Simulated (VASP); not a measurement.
# What a plain VASP input misses: density of states

Plain means here: the program's defaults in the DOS step but for cutoff and precision. The error is the difference from a run with the tightest settings of the same material.

| Material | Functional | Tolerance | Density of states by 0.5 eV bins: error | Centre of the states within 12 eV below the valence top: error (eV) | States at the Fermi level: error | Worst error over its tolerance |
|---|---|---|---|---|---|---|
| Tc (Fm-3m) | revPBE | density of states by 0.5 eV bins within 4 %; centre of the states within 12 eV below the valence top within 0.01 eV; states at the Fermi level within 4 % | 40 % | 0.062 | 21 % | 10 |
| Al (Im-3m) | LDA | density of states by 0.5 eV bins within 4 %; centre of the states within 12 eV below the valence top within 0.01 eV; states at the Fermi level within 4 % | 129 % | 0.107 | 26 % | 32 |
| Cd (Im-3m) | RPBE | density of states by 0.5 eV bins within 8 %; centre of the states within 12 eV below the valence top within 0.03 eV; states at the Fermi level within 8 % | 443 % | 0.566 | 242 % | 55 |
| Mn₃Sn (Fm-3m) | PBEsol | density of states by 0.5 eV bins within 8 %; centre of the states within 12 eV below the valence top within 0.03 eV; states at the Fermi level within 8 % | 31 % | 0.002 | 85 % | 11 |
| Al₂Pt (Fm-3m) | PBE | density of states by 0.5 eV bins within 4 %; centre of the states within 12 eV below the valence top within 0.01 eV; states at the Fermi level within 4 % | 82 % | 0.203 | 142 % | 35 |
| Mg (Fm-3m) | AM05 | density of states by 0.5 eV bins within 8 %; centre of the states within 12 eV below the valence top within 0.03 eV; states at the Fermi level within 8 % | 170 % | 0.182 | 215 % | 27 |

6 of the 6 plain inputs miss the tolerance; the largest miss is Cd (Im-3m), at 55 times it.

## A tuned input: Cd (Im-3m), density of states

RPBE; PAW potentials Cd (PBE set).

INCAR.step1:
```
  GGA = RP
  ISMEAR = 1
  SIGMA = 0.1
  LWAVE = F
  LCHARG = T
  NBANDS = 20
  PREC = Normal
  LASPH = T
  LREAL = F
  ALGO = Normal
  EDIFF = 0.001
  NELM = 120
  GGA_COMPAT = F
  ENCUT = 280
```

INCAR.step2, as INCAR.step1 but for:
```
- ISMEAR = 1
- SIGMA = 0.1
- LCHARG = T
+ ISMEAR = -5
+ LCHARG = F
+ NEDOS = 1001
+ LORBIT = 11
+ EMIN = -14.187
+ EMAX = 10.813
+ ICHARG = 11
```

KPOINTS.step1:
```
k-points
0
Gamma
  12 12 12
```

KPOINTS.step2:
```
Automatic mesh
0
Gamma
  21 21 21
  0 0 0
```

POSCAR:
```
Cd
1.0
   -1.7843220000      1.7843220000      1.7843220000
    1.7843220000     -1.7843220000      1.7843220000
    1.7843220000      1.7843220000     -1.7843220000
Cd
1
Direct
    0.0000000000      0.0000000000      0.0000000000
```

Commands (each step's output is kept before the next begins):
```
cat potpaw_PBE.64/Cd/POTCAR > POTCAR
cp INCAR.step1 INCAR
cp KPOINTS.step1 KPOINTS
mpirun -np 1 vasp_std > vasp.out
cp INCAR.step2 INCAR
cp KPOINTS.step2 KPOINTS
mpirun -np 1 vasp_std > vasp.out
```

Wall times: revPBE relaxation, 5.1 min on one MPI rank; AM05 relaxation, 6 min on one MPI rank; RPBE relaxation, 8.2 min on one MPI rank; LDA relaxation, 8.5 min on one MPI rank; PBEsol relaxation (4 atoms), 11 min on 8 MPI ranks; PBE relaxation (3 atoms), 16 min on one MPI rank. They ran on various AMD EPYC and Intel Xeon processors. This isn't a like-for-like benchmark. The hosts were shared with other jobs, which can slow a run.
